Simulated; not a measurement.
MnIr, 2 atoms in the cell. Symmetry: P4/mmm, No. 123, tetragonal system. Conventional cell: a = 2.726 Å, b = 2.726 Å, c = 3.643 Å, α = 90.00°, β = 90.00°, γ = 90.00°. Ir (site symmetry 4/mmm) has 8 Mn at 2.65 Å and 4 Ir at 2.73 Å as nearest neighbours. Around Mn (site symmetry 4/mmm) lie 8 Ir at 2.65 Å and 4 Mn at 2.73 Å. 

| Quantity | Value |
| --- | --- |
| Program | unnamed code |
| Task | density of states |
| Functional | PBEsol |
| Potentials or basis | all-electron LAPW, scalar-relativistic |
| Cutoff | 280 eV (chosen from the basis error) |
| Basis error allowed | 0.001 eV/atom |
| k mesh | 10 × 10 × 7 |
| Occupations | fermi-dirac, width 0.05 eV |
| Spin | collinear spin, ferromagnetic start |
| Starting moments | [0.6, 4.0] μB |
| Hubbard terms | Ir d U = 2 eV, Mn d U = 2 eV |

Potentials or basis: all-electron LAPW, scalar-relativistic.

The run is started by

```sh
$ dft run input.yaml --threads 2 --pin off --max-ram 6144MiB --backend cpu --events-out ev --progress --plain --runs-dir out
```

Hardware: 2 threads of Arm Neoverse V2 (shared host).

How long does it take, and how much memory?

It took 62 s on 2 threads of Arm Neoverse V2 (shared host), peak memory 0.74 GiB. Counts: scf iterations 21, plane waves 285, k points 84, bands 37.
